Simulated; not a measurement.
**In3GaN4: a fit and a missing row**

In3GaN4, P6_3mc, a = 6.906 Å, c = 5.590 Å. The structure is a Materials Project entry; whether it is the stable form wasn't checked. The program: r2SCAN, PAW, 500 eV, Γ-centred 6×6×6 mesh on 16 atoms, Gaussian smearing 0.01 eV; no spin polarisation. Shape and atoms are relaxed at each volume; pressure is positive in compression.

```tsv
V (Å³/atom)	P (GPa)
12.701	25.83
13.134	17.69
13.567	10.79
14.000	4.95
14.433	-0.01
14.866	-4.21
15.299	-7.76
15.876	?
```

Q: Take V0 = 14.433 Å³/atom, count pressures from its P0 = -0.01 GPa, fit the third-order Birch–Murnaghan form to the other rows, and predict the missing pressure.

A: With the Eulerian strain f = ½[(V0/V)^(2/3) − 1] and y = (P − P0)/[3f(1 + 2f)^(5/2)], the form is the line y = B0 + 1.5 B0 (B0′ − 4) f. Rows (f, y): 0.04448, 156.5; 0.03245, 155.4; 0.02106, 154.2; 0.01026, 153.2; -0.00976, 150.7; -0.01905, 149.4. Means f = 0.01324, y = 153.23; Σ(Δf)² = 0.002987, ΣΔfΔy = 0.3334; the slope is their ratio. y = 151.8 + 111.6 f GPa, so B0 = 151.8 GPa and B0′ = 4 + 2 × (111.6)/(3 × 151.8) = 4.49. At V = 15.876, f = -0.03078, y = 148.36 and P = -11.70 GPa. The run gave -11.66 GPa, so the fit is 0.04 GPa too low, a small miss on the scale of the series. The form still works here, 22 % of the fitted range beyond its end.

Cost: 8 runs of about 47 core-minutes in all, on Intel Xeon Platinum 8488C (Sapphire Rapids) (shared hosts).

The bulk modulus of 151.8 GPa falls where an indium-rich nitride should lie, between soft InN and stiffer GaN and nearer the former. In–N bonds are longer and weaker than Ga–N bonds, and they spread the valence electrons over a larger volume, so the lattice resists compression less. They probably also take up most of the volume change. The derivative of 4.49 reflects the usual anharmonicity of polar covalent bonds: short-range repulsion steepens as the atoms approach, while the restoring force weakens under tension. That the expanded cell still follows the fitted curve suggests that the bonding network stretches smoothly, with no abrupt rearrangement up to that volume.

This supports the equation of state as a description of one structural branch, not of the equilibrium phase at each pressure. InN is known to leave the wurtzite structure for the denser rocksalt form under moderate compression, so the most compressed states here may well be metastable, a question that only an enthalpy comparison with competing phases could settle.
